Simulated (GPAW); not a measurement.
Runs of GPAW 26.7.0 on Cu. It takes space group Fm-3m (No. 225, cubic). Conventional cell: a = 3.615 Å, b = 3.615 Å, c = 3.615 Å, α = 90.00°, β = 90.00°, γ = 90.00°. Cu (site symmetry m-3m) is surrounded by 12 Cu at 2.56 Å. 

| task | level | potentials or basis | cell | cutoff (eV) | optimizer | fmax | max steps | convergence | band path | grid spacing | gap on the mesh (eV) | pressure (GPa) | relaxed volume (Å³/atom) |
| --- | --- | --- | --- | --- | --- | --- | --- | --- | --- | --- | --- | --- | --- |
| relaxation of cell and atoms | PBE+D4 | GPAW PAW data sets (gpaw-data 1.2.1), pw | relaxed | 600 | BFGS | 0.01 eV/Å | 40 | density=1e-05 forces=0.0001 | - | - | none | 0.1 | 11.50 |
| relaxation of cell and atoms | PBEsol+D3(BJ)+ATM | PAW data sets generated in the run's folder for this functional, pw | relaxed | 600 | BFGS | 0.02 eV/Å | 60 | density=1e-05 forces=0.0001 | - | - | none | 0.0 | 11.08 |
| band structure | rSCAN | GPAW PAW data sets (gpaw-data 1.2.1), pw | as given | 600 | - | - | - | - | GXWKGLUWLK,UX | - | - | (a) | - |
| ts | BLYP+TS | PAW data sets generated in the run's folder for this functional, pw | as given | 600 | - | - | - | - | - | - | none | - | - |

Alike in all rows: no spin polarisation; k mesh 13 × 13 × 13; smearing fermi-dirac 0.05 eV.

Q: Estimate the missing entries.

A: (a) -3.7.

Caveats: pairwise dispersion overbinds metals, which lowers pressure and volume (some runs); the real-space grid changes only in steps as the cell moves (some runs); the PAW data sets were made with another functional, which shifts forces and pressure a little (some runs).

A k mesh can miss the band edges.

A gap of «none» marks a metal or a gap under the smearing width.

Not every run made on this cell is shown here.

Cost: 4 timed runs behind this took 11 to 55 s of wall time each, on one thread of various AMD EPYC and Arm Neoverse processors. For example: PBE+D4 cell relaxation, 33 s; rSCAN band structure, 55 s. This isn't a like-for-like benchmark. The hosts were shared with other jobs, which can slow a run.
